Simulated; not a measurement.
ZrS:

```
Zr S
1.0
     0.00000    2.62500    2.62500
     2.62500    0.00000    2.62500
     2.62500    2.62500    0.00000
Zr S
1 1
Direct
  0.00000 0.00000 0.00000
  0.50000 0.50000 0.50000
```

```yaml
Program: an electronic-structure code
Task: single point
Functional: PBEsol
Potentials_or_basis: all-electron LAPW, scalar-relativistic
Cutoff: 212 eV (chosen from the basis error)
Basis_error_allowed: 0.001 eV/atom
k_mesh: 9 × 9 × 9
Occupations: fermi-dirac, width 0.05 eV
Spin: no spin polarisation
```

On this cell: pressure -6.4 GPa; largest force zero by symmetry; band gap on the k mesh none (metal or under the smearing width).

The same run follows on a disturbed copy (atoms moved at random, drawn with an rms of 0.05 Å):

```
CELL_PARAMETERS angstrom
0.00000 2.62500 2.62500
2.62500 0.00000 2.62500
2.62500 2.62500 0.00000
ATOMIC_POSITIONS crystal
Zr 0.00583 0.01484 0.98519
S 0.50220 0.49260 0.49429
```

Q: What does the disturbed cell give?

A: The energy (extrapolated to zero smearing) moves by +6.5 meV/atom; pressure -6.1 GPa; largest force 0.349 eV/Å; band gap on the k mesh none (metal or under the smearing width).

Forces on the atoms (eV/Å):
```
Zr  -0.149  0.061 -0.310
S    0.149 -0.061  0.310
```

Stress tensor (GPa, compression positive):
```
-6.28  0.03 -0.13
 0.03 -6.51  0.05
-0.13  0.05 -5.49
```

Run times: of two timed runs behind this (PBEsol single point; inputs of 2 atoms), the shorter took 8.4 s of wall time and the longer 1.7 min, on one thread of Intel Xeon Platinum 8375C (Ice Lake). Launch command: `dft run input.yaml --threads 1 --pin off --max-ram 3072MiB --backend cpu --events-out ev --progress --plain --runs-dir out`. The hosts were shared, so the times are rough. The program was a development build.
